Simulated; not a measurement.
The calculation used DFT PBE, scalar-relativistic, plane waves, PAW. Settings: cutoff 420 eV, Γ-centred meshes spaced at most about 0.3 Å⁻¹, and about 0.25 Å⁻¹ or finer for metals (2π included), Gaussian smearing. No spin polarisation.

These are static total energies at zero pressure.

Two forms of Zr2AlN were relaxed alike.

A.

Space group Cmmm (No. 65). a = 4.960 Å, b = 10.457 Å, c = 3.168 Å, α = 90.00°, β = 90.00°, γ = 90.00°
```csv
atom,site,symmetry,x,y,z
Zr,4i,m2m,0.0000,0.3127,0.0000
Al,2a,mmm,0.0000,0.0000,0.0000
N,2b,mmm,0.5000,0.0000,0.0000
```

B.

Space group P4/mmm (No. 123). a = 2.769 Å, b = 2.769 Å, c = 10.157 Å, α = 90.00°, β = 90.00°, γ = 90.00°
```tsv
atom	site	symmetry	x	y	z
Zr	2g	4mm	0.0000	0.0000	0.3537
Al	1a	4/mmm	0.0000	0.0000	0.0000
N	1c	4/mmm	0.5000	0.5000	0.0000
```

Question: Which form is favoured at zero pressure, and by what margin per atom?

Answer: A is lower, by 194 meV/atom. A has space group Cmmm (No. 65), 20.5 Å³/atom and no gap on its mesh; B has space group P4/mmm (No. 123), 19.5 Å³/atom and no gap. Counting Al or Zr atoms around N (for each partner element, those within 1.25 times its shortest distance or 1.15 times the sum of covalent radii, where it is the nearest in units of that sum or under 1.3; a plus sign parts groups by distance over the sum of covalent radii), A has N 2+2 and B has N 4. The lower one is the more open, so pressure narrows the difference. Even the lower one lies +0.22 eV/atom against the reference forms of the elements (uncorrected), so neither is stable at this level. In A, around Zr lie 1 N at 1.96 Å, 2 Zr at 2.81 Å, 3 Al at 3.16–3.27 Å and 2 Zr at 3.17 Å; around Al lie 2 N at 2.48 Å, 6 Zr at 3.16–3.27 Å and 2 Al at 3.17 Å; N is surrounded by 2 Zr at 1.96 Å and 2 Al at 2.48 Å. In B, Zr has 4 Zr at 2.77 Å and 1 Zr at 2.97 Å; around Al lie 4 N at 1.96 Å; N has 4 Al at 1.96 Å. Both come from invented guesses. Shaken at random and relaxed again, B falls into a cell with space group I4/mmm (No. 139), 0.91 eV/atom lower, so it is a saddle point or a shallow minimum. The lowest form computed isn't among them: it has the MAX phase (211) type, space group P6_3/mmc (No. 194), 16.5 Å³/atom, is reached from a Materials Project cell and lies 1.32 eV/atom below the best shown.

Cells without such a test can be saddle points. Some structure types and database cells were kept out of the candidates from the start, so a known form may be missing.
